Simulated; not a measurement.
# Al2Ru: equation of state with r2SCAN

Crystal: Al2Ru.

```xyz
3
Lattice="-1.5604 1.5604 4.2218 1.5604 -1.5604 4.2218 1.5604 1.5604 -4.2218" Properties=species:S:1:pos:R:3 pbc="T T T"
Ru    0.0000    0.0000    0.0000
Al    0.0000    0.0000    2.8776
Al    0.0000    0.0000    5.5660
```

The cell comes from a database or a generator and needn't be the stable form of this composition.

* Program: an electronic-structure code
* Task: equation of state
* Functional: r2SCAN
* Potentials or basis: all-electron LAPW, scalar-relativistic
* Basis error allowed: 0.002 eV/atom
* k mesh: 12 × 12 × 12
* Occupations: fermi-dirac, width 0.05 eV
* Spin: no spin polarisation

```
Equilibrium volume                        : 13.72 Å³/atom
Bulk modulus at fixed shape and positions : 187 GPa
Pressure derivative of the bulk modulus   : 4.3
```

Energy against volume, from the lowest point:
| volume (Å³/atom) | energy (meV/atom) |
| --- | --- |
| 12.884 | 33.39 |
| 13.158 | 14.57 |
| 13.432 | 3.70 |
| 13.706 | 0.00 |
| 13.980 | 2.73 |
| 14.255 | 11.24 |
| 14.529 | 24.97 |

All runs of the series together: 2.4 min on 2 threads of Arm Neoverse V2 (shared host).

Caveat: the cell was scaled at fixed shape and fractional positions, which overstates the stiffness of a crystal with free parameters, most of all of layers and chains.
